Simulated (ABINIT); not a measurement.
Crystal: AlGaP2.

```xyz
4
Lattice="3.8655 0.0000 0.0000 0.0000 3.8655 0.0000 0.0000 0.0000 5.4556" Properties=species:S:1:pos:R:3 pbc="T T T"
Ga    0.0000    0.0000    0.0000
P     1.9327    0.0000    4.0896
P     0.0000    1.9327    1.3660
Al    1.9327    1.9327    2.7278
```

The cell comes from a database or a generator and needn't be the stable form of this composition.

| Property | Result |
| --- | --- |
| Program | ABINIT 10.8.3 (patched build) |
| Task | single point |
| Functional | PBE |
| Potentials or basis | JTH PAW PBE v2.0 |
| Cutoff | 544 eV |
| k mesh | 7 × 7 × 5 |
| Occupations | fermi-dirac, width 0.05 eV |
| Spin | no spin polarisation |

On this cell: pressure 2.1 GPa; largest force 0.056 eV/Å; band gap on the k mesh 1.63 eV, indirect (least direct gap 1.68 eV).

The same run follows on a disturbed copy (atoms moved at random, drawn with an rms of 0.05 Å):

```
CELL_PARAMETERS angstrom
3.86549 0.00000 0.00000
0.00000 3.86549 0.00000
0.00000 0.00000 5.45561
ATOMIC_POSITIONS crystal
Ga 0.00710 0.00798 0.00707
P 0.49866 0.98765 0.74975
P 0.99556 0.50785 0.25224
Al 0.50500 0.50636 0.49885
```

Q: What does the disturbed cell give?

A: The energy moves by +12.7 meV/atom; pressure 2.2 GPa; largest force 0.879 eV/Å; band gap on the k mesh 1.46 eV, indirect (least direct gap 1.57 eV).

Forces in eV/Å, atoms in the order of the input:
```
Ga  -0.283 -0.083 -0.451
P    0.271  0.819  0.171
P    0.411 -0.055  0.068
Al  -0.399 -0.680  0.213
```

Stress tensor (GPa, compression positive):
```
 1.88 -0.04 -1.10
-0.04  2.55  1.16
-1.10  1.16  2.29
```

Caveats: an odd mesh through Γ misses points on the zone boundary, where band edges often lie.

Of two timed runs behind this (PBE single point; inputs of 4 atoms), the shorter took 43 s of wall time and the longer 2.7 min, on one thread of Arm Neoverse V1. Launch command: `abinit run.abi > log 2>&1`. The hosts were shared, so the times are rough.
